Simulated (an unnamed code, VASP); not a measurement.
## MgTe: VASP beside the unnamed code

```
Mg Te
1.0
     3.97110    0.00000    0.00000
    -1.98555    3.43907    0.00000
     0.00000    0.00000    6.20480
Mg Te
2 2
Cartesian
  0.0000 0.0000 3.1024
  0.0000 0.0000 0.0000
  0.0000 2.2927 1.5512
  1.9855 1.1464 4.6536
```

Change from the starting cell: strain -0.040 along x and y, -0.080 along z, atoms carried along.

Alike in both runs: task single point; functional LDA; k mesh 9 × 9 × 4; occupations gaussian, width 0.05 eV; no spin polarisation.

```csv
,VASP,unnamed code
version,VASP 6.6.1,unnamed code
potentials or method,"VASP PAW LDA potentials, release 64 (Mg, Te)","scalar-relativistic, plane waves, PAW"
plane-wave cutoff (eV),520,420
valence electrons in the cell,16,52
```

|  | VASP | unnamed code | unnamed code less VASP |
| --- | --- | --- | --- |
| gap on the k mesh at the Fermi level (eV) | 0.41 | 0.44 | +0.031 |
| least direct gap on the mesh (eV) | 2.46 | 2.48 | +0.013 |
| pressure (GPa) | 12.5 | 12.5 | -0.02 |
| largest component of the traceless stress (GPa) | 2.59 | 2.61 | +0.026 |

The two sets of potentials don't hold the same shells in valence.

Caveats: spin-orbit coupling is left out, which moves the levels of the heavy elements; an odd mesh through Γ misses points on the zone boundary, where band edges often lie.
